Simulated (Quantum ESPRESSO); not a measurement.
A calculation with Quantum ESPRESSO 7.5 of CSO (native input, structure typed inline):

The input pw.in:

```
&CONTROL
  calculation = 'scf'
  prefix = 'pwscf'
  outdir = './tmp'
  pseudo_dir = './pseudo'
  tprnfor = .true.
  tstress = .true.
  disk_io = 'low'
/
&SYSTEM
  ibrav = 0
  celldm(1) = 8
  nat = 3
  ntyp = 3
  ecutwfc = 45
  ecutrho = 360
  nbnd = 14
  occupations = 'smearing'
  smearing = 'fd'
  degauss = 0.00367493
/
&ELECTRONS
  conv_thr = 6d-10
  electron_maxstep = 120
  mixing_beta = 0.5
/
ATOMIC_SPECIES
S     32.0600 s_pbesol_v1.4.uspp.F.UPF
O     15.9990 o_pbesol_v1.2.uspp.F.UPF
C     12.0110 c_pbesol_v1.2.uspp.F.UPF
CELL_PARAMETERS alat
  0.6143301209915  -0.8569579635264   0.0000000000000
  0.6143301209915   0.8569579635264   0.0000000000000
 -0.2199145155957   0.0000000000000   0.9783166476814
ATOMIC_POSITIONS crystal
S      0.3116820000    0.3116820000    0.9985050000
O      0.7837420000    0.7837420000    0.4364290000
C      0.5803870000    0.5803870000    0.2483450000
K_POINTS automatic
7 7 7 0 0 0
```

The input pp_density.in:

```
&INPUTPP
  prefix = 'pwscf'
  outdir = './tmp'
  filplot = 'density.dat'
  plot_num = 0
/
&PLOT
  nfile = 1
  filepp(1) = 'density.dat'
  iflag = 3
  output_format = 6
  fileout = 'density.cube'
/
```

The input pp_potential.in:

```
&INPUTPP
  prefix = 'pwscf'
  outdir = './tmp'
  filplot = 'potential.dat'
  plot_num = 11
/
&PLOT
  nfile = 1
  filepp(1) = 'potential.dat'
  iflag = 3
  output_format = 6
  fileout = 'potential.cube'
/
```

Potentials or basis: GBRV 1.5 PBEsol.

Launch:

```sh
$ OMP_NUM_THREADS=1 mpirun -n 2 pw.x -nk 2 -in pw.in > pw.out
$ OMP_NUM_THREADS=1 mpirun -n 1 pp.x -in pp_density.in > pp_density.out
$ OMP_NUM_THREADS=1 mpirun -n 1 pp.x -in pp_potential.in > pp_potential.out
```

The cell comes from a database or a generator and needn't be the stable form of this composition.

Question: Write the same calculation in another form: ASE script, structure typed inline.

Answer: As run:

The input run.py:

```python
import numpy as np
from ase.calculators.espresso import Espresso, EspressoProfile
from ase import Atoms

atoms = Atoms(['S', 'O', 'C'],
              cell=[[2.600716, -3.627861, 0.0], [2.600716, 3.627861, 0.0], [-0.93099, 0.0, 4.141623]],
              scaled_positions=[[0.311682, 0.311682, 0.998505], [0.783742, 0.783742, 0.436429], [0.580387, 0.580387, 0.248345]],
              pbc=True)

input_data = {
    'control': {'calculation': 'scf', 'prefix': 'pwscf', 'outdir': './tmp', 'tprnfor': True, 'tstress': True, 'disk_io': 'nowf'},
    'system': {'ecutwfc': 45.0, 'ecutrho': 360.0, 'nbnd': 14, 'occupations': 'smearing', 'smearing': 'fd', 'degauss': 0.00367493},
    'electrons': {'conv_thr': 6e-10, 'electron_maxstep': 120, 'mixing_beta': 0.5},
}
pseudopotentials = {'O': 'o_pbesol_v1.2.uspp.F.UPF', 'C': 'c_pbesol_v1.2.uspp.F.UPF', 'S': 's_pbesol_v1.4.uspp.F.UPF'}
profile = EspressoProfile(command='mpirun -n 2 pw.x -nk 2', pseudo_dir='pseudo')
dft = Espresso(profile=profile, input_data=input_data, pseudopotentials=pseudopotentials, kpts=(7, 7, 7), koffset=(0, 0, 0))
atoms.calc = dft

print(f'energy {atoms.get_potential_energy():.8f} eV')
print('forces (eV/A)')
print(np.round(atoms.get_forces(), 6))
print('stress (eV/A^3, Voigt)')
print(np.round(atoms.get_stress(), 8))
print(f'Fermi level {dft.get_fermi_level():.4f} eV')
```

Potentials or basis: GBRV 1.5 PBEsol.

Launch:

```console
$ OMP_NUM_THREADS=1 python run.py
```

Both were run:

|  | native input, structure typed inline | ASE script, structure typed inline |
| --- | --- | --- |
| Pressure | -0.5 GPa | -0.5 GPa |
| Largest force | 0.669 eV/Å | 0.669 eV/Å |
| Band gap on the k mesh | 4.91 eV, indirect (least direct gap 4.98 eV) | 4.91 eV, indirect (least direct gap 4.98 eV) |

Keys that steer only the numerical path or the files written may differ.

Caveat: an odd mesh through Γ misses points on the zone boundary, where band edges often lie.

Timing: of two timed runs behind this (PBEsol single point; inputs of 3 atoms), the shorter needed 31 s of wall time and the longer 38 s, on 2 MPI ranks of Arm Neoverse V1 or Intel Xeon 6975P-C (Granite Rapids). The hosts were shared with other jobs, which can slow a run.
